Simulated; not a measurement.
# YN (F-43m): settings compared

The runs below take YN through band structure, with HSE03, HSEsol, r2SCAN0.

Program: an electronic-structure code. These are calculated values, not measurements. Logs are shortened: lines on timing, memory, paths and dates and some standing lists are left out, and cuts for length are marked.

## Step 1: The crystal as given

It takes space group F-43m (No. 216, cubic). The conventional cell has a = 5.296 Å, b = 5.296 Å, c = 5.296 Å, α = 90.00°, β = 90.00°, γ = 90.00°. Y (site symmetry -43m) has 4 N at 2.29 Å as nearest neighbours. N (site symmetry -43m) is surrounded by 4 Y at 2.29 Å.

The cell comes from a database or a generator and needn't be the stable form of this composition.

## Step 2: Band structure, HSE03

Input file input:

```
crystal:
  lattice:
    - [0.0, 2.647993, 2.647993]
    - [2.647993, 0.0, 2.647993]
    - [2.647993, 2.647993, 0.0]
  atoms:
    - { symbol: "Y", position: [0.0, 0.0, 0.0] }
    - { symbol: "N", position: [0.25, 0.25, 0.25] }
hamiltonian:
  xc: { exchange: pbe, correlation: pbe, exx: { coeff: 0.25, omega: 0.3 } }
  pseudopotentials: { kind: paw }
kpoints:
  mp_grid: { grid: [5, 5, 5] }
  band_path:
    path:
      - [[0.0, 0.0, 0.0], [0.5, 0.0, 0.5], [0.5, 0.25, 0.75], [0.375, 0.375, 0.75], [0.0, 0.0, 0.0], [0.5, 0.5, 0.5], [0.625, 0.25, 0.625], [0.5, 0.25, 0.75], [0.5, 0.5, 0.5], [0.375, 0.375, 0.75]]
      - [[0.625, 0.25, 0.625], [0.5, 0.0, 0.5]]
    npoints: 4
scf:
  occupations: { method: fermi_dirac, width: 0.05 }
  n_extra_bands: 6
output:
  forces: true
  stress: true
  eigenvalues: true
  fatbands: false
  write_density: true
  write_potential: true
  elf: true
  volumetric_format: npy
```

Potentials or basis: built-in PAW.

Standard output:

```text
Warning: output.stress: scf.convergence.dr2_threshold = 1e-7 eV (the SCF's general default) is looser than the 2e-10 eV advised for a printed stress (1e-10 eV for each atom of the cell: 2). What an SCF threshold leaves in a stress goes as its square root, and in the free energy as the threshold itself, and one threshold admits the most on a small cell: of the crystals measured, under no hybrid functional and no lock of the moments, on runs that ended without the residual-converged pass, on stresses that held no estimate of that error, the worst erred by over 100 MPa in a component at 1e-7 eV an atom and by under 5 at 1e-10. Set scf.convergence.dr2_threshold to 2e-10 eV or tighter. The threshold is an SCF's pass mark: one that does not reach it within its budget of iterations ends unconverged, or closes short of it on a stop that the run arms, and scf.convergence.dr2_threshold's page says what that costs each kind of run
Warning: output.stress: scf.exx.energy_threshold = 1e-6 eV is looser than the 2e-8 eV advised for a stress under a hybrid functional (1e-8 eV for each atom of the cell: 2). Every SCF of the exchange loop can meet its threshold on dr2 while the loop round them stops early: no threshold on dr2 bounds what that leaves in the stress. Set scf.exx.energy_threshold to 2e-8 eV or tighter. The threshold is the loop's pass mark: a loop that does not reach it within its budget of cycles ends unconverged, and scf.exx.energy_threshold's page has the law
scf.n_extra_bands = 6 over 8 filled bands (N_el = 16.0): the run solves 14 bands
GPUs: using 1 of 1 available (devices: 1).
Engine: dft, x86_64-unknown-linux-gnu
Pseudopotentials: kind: paw
Pseudopotential: Y, paw, valence charge 11, recommended cutoff 420 eV (normal), Y.paw
Pseudopotential: N, paw, valence charge 5, recommended cutoff 420 eV (normal), N.paw
Functional definition: unnamed
  parameter a_1 = 0.25
  parameter omega_1 = 0.3/angstrom
  exchange = pbe_x + (-a_1)*pbe_x_sr(omega_1) + a_1*exact_x_sr(omega_1)
  correlation = pbe_c
device memory: the entry about to start is reckoned to put 0.4 GiB on a device that reports 54.5 GiB free (of which the cap on the GPU budget leaves the run 18.0 GiB)
GPU FFT provider: cuFFT
GPU libraries: cuBLAS 13.8.2, cuFFT 12.4.0, cuSOLVER 12.3.4
Crystal: 2 atoms, lattice volume = 37.135 Å³
Basis set: ecut = 420 eV, 725 PW (Γ), exchange–correlation on 54×54×54 points (8 copies of the dense FFT grid, shifted against one another)
Bands: 14, of which v1, the nominal top of the filled ones, is band 8 counted from 1 (7 counted from 0)
Symmetry: 24 space group operations
Space group: F-43m (ITA 216), of the structure as read, at distance tolerance 3.3e-5 Å
k-points: 10 of 125 (time reversal used)
Non-local potential: Y, projectors of the file, l = 0: 3, l = 1: 2, l = 2: 2, l = 3: 1
Non-local potential: N, projectors of the file, l = 0: 2, l = 1: 2, l = 2: 1
PAW form: soft (Blöchl's): semilocal exchange-correlation on the pseudo side does not see the compensation charge
PAW frozen core: Y, regenerated for the run's functional, and the local potential with it (the file was generated under x = pbe(κ = 0.804, μ = 0.2195149727645171), c = pbe(β = 0.06672455060314922))
PAW frozen core: N, regenerated for the run's functional, and the local potential with it (the file was generated under x = pbe(κ = 0.804, μ = 0.2195149727645171), c = pbe(β = 0.06672455060314922))
PAW one-centre angular grid: Y, 590 points (default); XC on 64 Gauss nodes
PAW one-centre angular grid: N, 110 points (default); XC on 64 Gauss nodes
[... 36 lines left out ...]
Exchange kernel: α = 0.2500, screened, ω = 0.3000 Å⁻¹, Wigner–Seitz truncation, v(0) = 502.6217 eV·Å³, q-mesh 5×5×5, nearest image of the exchange supercell L = 18.72 Å, pair-density grid 15×15×15, without the augmentation charges, whose exchange is taken in its separable form by FFT convolution over the k-point mesh (sized by the pseudopotential files, 24×24×24 at the most), smooth part of the exact exchange by density-matrix convolution in up to 1.31 GiB of GPU memory as planned if the GPU has room (build and FFT work areas not counted)
Frozen-core exchange: fock
SCF iter   1: F=—  HF=-4237.937854 eV  |F-HF|=—  |Δ(HF+E_count)|=         —  Δρ=7.77e-5  dr2=1.73e-6  ethr=2.42e-7  ⟨swp⟩=4.4  Hψ=362  notcnv=0
preconditioner: auto → none  [insulator: Δε(μ)=3.033 eV  Ē_g=19.306 eV  σ=0.050 eV  W_gap=1.00  n_scr=8 (ndim 8)  ℏωp=22.8 eV  f_vac=0.000  D(μ)=0.00/eV (n_scr^D=0)]
SCF iter   2: F=—  HF=-4237.937853 eV  |F-HF|=—  |Δ(HF+E_count)|=   4.54e-7  Δρ=2.32e-5  dr2=4.62e-8  ethr=1.04e-8  ⟨swp⟩=2.9  Hψ=252  notcnv=0
SCF iter   3: F=-4237.937853 eV  HF=-4237.937853 eV  |F-HF|=1.73e-11  |Δ(HF+E_count)|=   3.94e-8  Δρ=1.03e-6  dr2=1.97e-10  ethr=2.46e-10  ⟨swp⟩=3.3  Hψ=273  notcnv=0
SCF 3 converged in 3 iterations: F = -4237.937853 eV  dr2 = 1.97e-10
  Residual-converged pass: ⟨swp⟩=3.0  Hψ=260  notcnv=0  max |occ|·‖R‖ = 2.4e-6 eV (tolerance 2.4e-6 eV)  dr2=2.12e-10  dr2_onsite=4.08e-11  max |Δocc| = 5.2e-23
hybrid outer 2: dexx = +1.127e-7 eV, tail = 4.01e-9 eV, Δε = 1.85e-3 eV (about 4.19e-5 eV left of the loop's levels)
device memory: the entry about to start is reckoned to put 0.3 GiB on a device that reports 41.9 GiB free (of which the cap on the GPU budget leaves the run 18.0 GiB)
NSCF: frozen V_eff on 42 k-points, pencils in batches of 32, up to order 64
hybrid SCF converged: 2 outer / 10 inner (+2 warm-up), last move |dexx| = 1.13e-7 eV, tail = 4.01e-9 eV
Stability not checked: this state was not tested for a lower state beside it, because the functional holds exact exchange (a hybrid, or Hartree-Fock), whose exchange loop this test does not read (fock_operator; see scf.lower_state_search)
Free energy (F): -4237.937853 eV
Frozen-core exchange: fock
Harris-Foulkes:  -4237.937853 eV  (|F-HF|=1.73e-11)
Internal energy: -4237.937853 eV  (E = F + TS)
E sigma→0 (E₀):  -4237.937853 eV
Fermi energy:    9.052116 eV
--- Per-component energies (eV) ---
  E_band       = -125.037759
  E_kinetic    = 435.593178
  E_local      = -814.720970  (includes V_loc(G=0)·N_el)
  E_nonlocal   = 94.289656
  E_hartree    = 266.343286
  E_xc         = -190.968548
  E_vxc        = -223.136796  (∫ρ·V_xc dr)
  E_exx        = -37.791467  (= α·E_x^exact, valence–valence)
  E_paw        = -2960.330172  (= ΣΔE_a)
  E_vpaw       = -74.166581  (= ΣTr[D̂ρ^β])
  E_aug_tail   = 0.000094  (compensation charges beyond the density's cutoff)
  E_ewald      = -1029.950987
  E_core_change = -0.401924  (= ΣΔE_core)
  E_smearing   = -0.000000  (= −TS)
  E_closure    = 0.000000  (closes the sum)
  Σ components = -4237.937853   (vs F -4237.937853, Δ=0.00e0)
--- Forces (eV/Å), atoms counted from 1 ---
  atom   1  Y      0.00000000    -0.00000000     0.00000000
  atom   2  N     -0.00000000     0.00000000     0.00000000
  max |Σ_I F_I| component: 6.48e-17 eV/Å
--- Stress (GPa, compression-positive) ---
       -2.661817      -0.000000      -0.000000
       -0.000000      -2.661817       0.000000
       -0.000000       0.000000      -2.661817
  P = ⅓ Tr σ = -2.6618 GPa (-26.618 kbar)
--- Band table (eV; the first three rows and the last of 10) ---
  k-point 0: bands = ["-35.2014", "-13.7483", "-13.7483", "-13.7483", "-5.4313", "6.0686", "6.0686", "6.0686", "10.4749", "14.2273", "14.2273", "17.4148", "17.4148", "17.4148"]
  k-point 1: bands = ["-35.1825", "-14.0173", "-13.7778", "-13.7778", "-5.0979", "5.7016", "6.2834", "6.2834", "11.9501", "13.7992", "13.7992", "16.6698", "17.9983", "17.9983"]
  k-point 2: bands = ["-35.1517", "-14.4124", "-13.8249", "-13.8249", "-4.6602", "5.9045", "6.5650", "6.5650", "13.0030", "14.1957", "14.1957", "15.5580", "17.0427", "17.0427"]
  k-point 9: bands = ["-35.1330", "-14.3834", "-14.0547", "-13.9306", "-4.3615", "5.8009", "6.6419", "7.4414", "11.1146", "13.2277", "15.1690", "16.8297", "17.5727", "18.9655"]
```

rho_z.tsv:

```text
# z_ang	rho[e/angstrom^3]
# format = dft-planar-average/11
# lattice	0.000000000	2.647993000	2.647993000
# lattice	2.647993000	0.000000000	2.647993000
# lattice	2.647993000	2.647993000	0.000000000
# sites	2
# site	39	0.000000000	0.000000000	0.000000000
# site	7	1.323996500	1.323996500	1.323996500
0.000000	7.281140e-1
0.138697	7.560647e-1
0.277395	7.755730e-1
0.416092	7.818602e-1
0.554789	7.667327e-1
0.693487	7.263843e-1
[... 19 lines left out ...]
3.467433	6.323776e-1
3.606130	6.894556e-1
```

Wall time 39 s (1 × NVIDIA H100 80GB HBM3 with 2 threads of AMD EPYC 7R13 (Zen 3), shared host); peak memory 1.7 GiB.

Results:

* Free energy: -4237.9379 eV
* Pressure: -2.7 GPa
* Band gap on the k mesh: 3.03 eV, indirect (least direct gap 3.33 eV)
* Band gap along the path: 2.81 eV, indirect (least direct gap 3.03 eV)

Levels at the corners of the path, in eV from the valence-band top:
```csv
point,band 5,band 6,band 7,band 8,band 9,band 10,band 11,band 12
Γ,-13.09,-1.59,-1.59,-1.59,2.81,6.57,6.57,9.75
X,-11.98,-2.68,-0.03,-0.03,3.11,6.20,8.22,8.56
W,-11.96,-1.71,-1.09,0.00,3.03,5.47,7.76,8.74
K,-11.99,-2.09,-0.46,-0.34,3.15,6.12,6.87,9.51
Γ,-13.09,-1.59,-1.59,-1.59,2.81,6.57,6.57,9.75
L,-12.26,-1.63,-1.06,-1.06,5.30,6.85,6.85,7.57
U,-11.99,-2.09,-0.46,-0.34,3.15,6.12,6.87,9.51
W,-11.96,-1.71,-1.09,0.00,3.03,5.47,7.76,8.74
L,-12.26,-1.63,-1.06,-1.06,5.30,6.85,6.85,7.57
K,-11.99,-2.09,-0.46,-0.34,3.15,6.12,6.87,9.51
U,-11.99,-2.09,-0.46,-0.34,3.15,6.12,6.87,9.51
X,-11.98,-2.68,-0.03,-0.03,3.11,6.20,8.22,8.56
```

Caveat: the k mesh misses the band edges, so the gap on the mesh is wider than the one along the path; the PAW data sets come from PBE, with cores solved anew for the run's functional, which leaves a small shift of forces and pressure; the thresholds are loose for stress.

## Step 3: Band structure, HSEsol

input, as its differences from that of step 2:

```diff
@@ -9,3 +9,6 @@
 hamiltonian:
-  xc: { exchange: pbe, correlation: pbe, exx: { coeff: 0.25, omega: 0.3 } }
+  xc:
+    exchange: hjs_pbesol
+    correlation: pbesol
+    exx: { coeff: 0.25, omega: 0.207 }
   pseudopotentials: { kind: paw }
@@ -26,5 +29 @@
   fatbands: false
-  write_density: true
-  write_potential: true
-  elf: true
-  volumetric_format: npy
```

Potentials or basis: built-in PAW.

Run time: 27 s. Hardware: 1 × NVIDIA H100 80GB HBM3 with 2 threads of AMD EPYC 7R13 (Zen 3), shared host; peak memory 1.7 GiB.

Results (log left out):

| Property | Result |
| --- | --- |
| Free energy | -4195.5575 eV |
| Pressure | -5.0 GPa |
| Band gap on the k mesh | 3.15 eV, indirect (least direct gap 3.48 eV) |
| Band gap along the path | 2.92 eV, indirect (least direct gap 3.17 eV) |

Levels at the corners of the path, in eV from the valence-band top:
| point | band 4 | band 5 | band 6 | band 7 | band 8 | band 9 | band 10 | band 11 | band 12 | band 13 |
| --- | --- | --- | --- | --- | --- | --- | --- | --- | --- | --- |
| Γ | -21.41 | -13.10 | -1.62 | -1.62 | -1.62 | 2.92 | 6.79 | 6.79 | 10.00 | 10.00 |
| X | -21.63 | -11.96 | -2.76 | -0.03 | -0.03 | 3.25 | 6.41 | 8.46 | 8.80 | 8.80 |
| W | -21.64 | -11.94 | -1.76 | -1.11 | 0.00 | 3.17 | 5.68 | 7.99 | 8.98 | 10.45 |
| K | -21.59 | -11.97 | -2.15 | -0.48 | -0.35 | 3.30 | 6.32 | 7.09 | 9.77 | 9.80 |
| Γ | -21.41 | -13.10 | -1.62 | -1.62 | -1.62 | 2.92 | 6.79 | 6.79 | 10.00 | 10.00 |
| L | -21.50 | -12.25 | -1.69 | -1.08 | -1.08 | 5.50 | 7.07 | 7.07 | 7.71 | 9.15 |
| U | -21.59 | -11.97 | -2.15 | -0.48 | -0.35 | 3.30 | 6.32 | 7.09 | 9.77 | 9.80 |
| W | -21.64 | -11.94 | -1.76 | -1.11 | 0.00 | 3.17 | 5.68 | 7.99 | 8.98 | 10.45 |
| L | -21.50 | -12.25 | -1.69 | -1.08 | -1.08 | 5.50 | 7.07 | 7.07 | 7.71 | 9.15 |
| K | -21.59 | -11.97 | -2.15 | -0.48 | -0.35 | 3.30 | 6.32 | 7.09 | 9.77 | 9.80 |
| U | -21.59 | -11.97 | -2.15 | -0.48 | -0.35 | 3.30 | 6.32 | 7.09 | 9.77 | 9.80 |
| X | -21.63 | -11.96 | -2.76 | -0.03 | -0.03 | 3.25 | 6.41 | 8.46 | 8.80 | 8.80 |

Caveat: the k mesh misses the band edges, so the gap on the mesh is wider than the one along the path; the PAW data sets come from PBE, with cores solved anew for the run's functional, which leaves a small shift of forces and pressure; the thresholds are loose for stress.

## Step 4: Band structure, r2SCAN0

input, as its differences from that of step 3:

```diff
@@ -9,6 +9,3 @@
 hamiltonian:
-  xc:
-    exchange: hjs_pbesol
-    correlation: pbesol
-    exx: { coeff: 0.25, omega: 0.207 }
+  xc: r2scan0
   pseudopotentials: { kind: paw }
```

Run time: 28 s. Hardware: 1 × NVIDIA H100 80GB HBM3 with 2 threads of AMD EPYC 7R13 (Zen 3), shared host; peak memory 1.7 GiB.

It converged, with:

| Property | Result |
| --- | --- |
| Free energy | -4247.1701 eV |
| Pressure | -2.9 GPa |
| Band gap on the k mesh | 4.20 eV, indirect (least direct gap 4.52 eV) |
| Band gap along the path | 3.98 eV, indirect (least direct gap 4.19 eV) |

Levels at the corners of the path, in eV from the valence-band top:
```csv
point,band 6,band 7,band 8,band 9,band 10,band 11
Γ,-1.64,-1.64,-1.64,3.98,7.93,7.93
X,-2.75,-0.03,-0.03,4.30,7.56,9.65
W,-1.77,-1.08,0.00,4.19,6.79,9.18
K,-2.14,-0.46,-0.35,4.33,7.46,8.23
Γ,-1.64,-1.64,-1.64,3.98,7.93,7.93
L,-1.68,-1.09,-1.09,6.57,8.23,8.23
U,-2.14,-0.46,-0.35,4.33,7.46,8.23
W,-1.77,-1.08,0.00,4.19,6.79,9.18
L,-1.68,-1.09,-1.09,6.57,8.23,8.23
K,-2.14,-0.46,-0.35,4.33,7.46,8.23
U,-2.14,-0.46,-0.35,4.33,7.46,8.23
X,-2.75,-0.03,-0.03,4.30,7.56,9.65
```

Caveat: the k mesh misses the band edges, so the gap on the mesh is wider than the one along the path; the PAW data sets come from PBE, with cores solved anew for the run's functional, which leaves a small shift of forces and pressure; the thresholds are loose for stress.

## Step 5: Summary

```csv
level,cutoff (eV),gap on the mesh (eV),pressure (GPa)
HSE03,420,3.03,-2.7
HSEsol,420,3.15,-5.0
r2SCAN0,500,4.20,-2.9
```

Alike in all rows: task band structure; potentials or basis built-in PAW; no spin polarisation; cell as given; k mesh 5 × 5 × 5; smearing fermi-dirac 0.05 eV.

On the cell as given the gap runs from 2.81 eV (HSE03) to 3.98 eV (r2SCAN0). The pressure there spans -5.0 GPa (HSEsol) to -2.7 GPa (HSE03); a positive pressure means that this level wants a larger cell, a negative one a smaller.

Caveats: the k mesh misses the band edges, so the gap on the mesh is wider than the one along the path; the PAW data sets come from PBE, with cores solved anew for the run's functional, which leaves a small shift of forces and pressure; the thresholds are loose for stress.

Total energies depend on the potentials used, so only differences within one code and one set of settings carry meaning.
